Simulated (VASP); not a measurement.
**MnSe under changes of volume**

One of the cells (25.135 Å³/atom); the others are scaled copies at fixed shape and fractional positions:

```
Se Mn
1.0
     0.00000    2.92927    2.92927
     2.92927    0.00000    2.92927
     2.92927    2.92927    0.00000
Se Mn
1 1
Direct
  0.75000 0.75000 0.75000
  0.00000 0.00000 0.00000
```

* Program: VASP 6.6.1
* Functional: PBE
* Potentials or basis: VASP PAW PBE potentials, release 64 (Se, Mn_pv)
* Cutoff: 520 eV
* k mesh: 8 × 8 × 8
* Occupations: fermi-dirac, width 0.05 eV
* Spin: collinear spin, ferromagnetic start
* Starting moments: [0.0, 4.0] μB

| volume (Å³/atom) | energy over the lowest point (meV/atom) | pressure (GPa) | moment (μB per cell) |
| --- | --- | --- | --- |
| 23.164 | 54.37 | 5.9 | 4.74 |
| 23.656 | 37.36 | 4.9 | 4.81 |
| 24.149 | 23.49 | 3.8 | 4.86 |
| 25.135 | 6.33 | 1.7 | 4.92 |
| 25.628 | ? | ? | ? |
| 26.121 | 0.00 | 0.0 | 4.97 |

**Question.** What does the run at 25.628 Å³/atom give?

**Answer.** Energy over the lowest point 1.89 meV/atom; pressure 0.9 GPa; moment 4.95 μB per cell.

Worked out: A Birch-Murnaghan fit of order 3 (a polynomial in V^(-2/3)) to the other rows has its minimum at 26.27 Å³/atom, just outside them, with B0 = V·E''(V) = 39 GPa and B' = 4.0. It gives 1.88 meV/atom at 25.628 Å³/atom, against the run's 1.89, and -dE/dV = 1.0 GPa, against 0.9. A parabola through the other rows of the moment, of slope 0.0387 μB per Å³/atom there, gives 4.95 μB, against the run's 4.95.

Energies are extrapolated to zero smearing.

Caveats: a cell with one magnetic atom can't hold antiferromagnetic order, which such compounds often take.

Timing: 6 timed runs behind this (PBE equation of state; inputs of 2 atoms) needed 97 s to 2 min of wall time each (median 1.8 min), on one MPI rank of AMD EPYC 7R43 (Zen 3). Launch command: `mpirun -np 1 vasp_std > vasp.out`. The hosts were shared with other jobs.
